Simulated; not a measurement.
**K2Te with Pb replacing K — gradients around a point defect**

Defect: Pb replacing K, cell charge +1, 24 atoms; a supercell of K2Te (antifluorite type, Fm-3m) built from a computed structure from the Materials Project (it need not be an observed phase), with all atoms left at the host's positions.

Space group F-43m (No. 216); a = 16.3648 Å.

```
site  Wyckoff  site symmetry       x       y       z
  Pb       4d           -43m  0.7500  0.7500  0.7500
  K2      24f           2.mm  0.0000  0.7500  0.0000
  K8       4c           -43m  0.2500  0.2500  0.2500
  K9       4a           -43m  0.5000  0.0000  0.5000
 K10      24g           2.mm  0.7500  0.0000  0.7500
 K16       4b           -43m  0.0000  0.5000  0.0000
Te17      16e            .3m  0.3750  0.1250  0.3750
Te20      16e            .3m  0.8750  0.8750  0.6250
```

One atom of each set is listed; the run and its k-mesh use a cell of 24 atoms with edges of 11.57, 11.57, 11.57 Å.

Computed with an electronic-structure code: DFT, PBE, plane waves and PAW, scalar-relativistic, 420 eV cutoff, Γ-centred 2×2×2 k-points, Fermi–Dirac smearing 0.01 eV, cell charge +1.

Conventions: |V_zz| ≥ |V_yy| ≥ |V_xx|, η = (V_xx − V_yy)/V_zz, C_Q = eQV_zz/h.

Moments used: Q(39K) = 60.30 mb. A dash for C_Q marks nuclei without such a moment.

**Question.** What gradients do the nuclei at and around the defect feel?

**Answer.** The run is not spin-polarised.

| site | atoms alike | distance (Å) | V_zz (10²¹ V/m²) | η | C_Q (MHz) |
| --- | --- | --- | --- | --- | --- |
| Pb | 1 | 0.00 | 0.00 | – | – |
| Te20 | 4 | 3.54 | 26.7 | 0.00 | – |
| K10 | 6 | 4.09 | 0.34 | 0.33 | 0.491 |
| K2 | 6 | 5.79 | -0.35 | 0.01 | -0.511 |
| Te17 | 4 | 6.78 | -2.09 | 0.00 | – |
| K9 | 1 | 7.09 | 0.00 | – | 0 |
| K8 | 1 | 8.18 | 0.00 | – | 0 |

The nearest sites are listed, then the nearest (where missing) and the farthest of each element: 7 of 8 sites.

In the pure host every site is cubic and has no gradient, so all of these come from the defect and its images.

The impurity has 4 Te at 3.54 Å.

The defect repeats with the cell of 24 atoms, so it feels its images. K2, Te17, K9 and K8 lie about as near to a second image as to the first, so V_zz and η there (zeros too) aren't those beside a lone defect. A uniform background compensates the cell's charge. Without spin–orbit coupling the gradients at and beside Pb and Te can be off by some per cent, at some sites by more. The neighbours have not yet relaxed around the defect (largest force 0.61 eV/Å), and relaxing can change the values around it severalfold.

The run took 40 s of wall time (40 s of CPU time) and 1.6 GiB at its peak, on 1 thread of Intel Xeon Platinum 8488C (Sapphire Rapids) (x86_64; 16 cores open to the job, memory cap 3.0 GiB, no GPU), a shared host with a load of 1.0 a core.
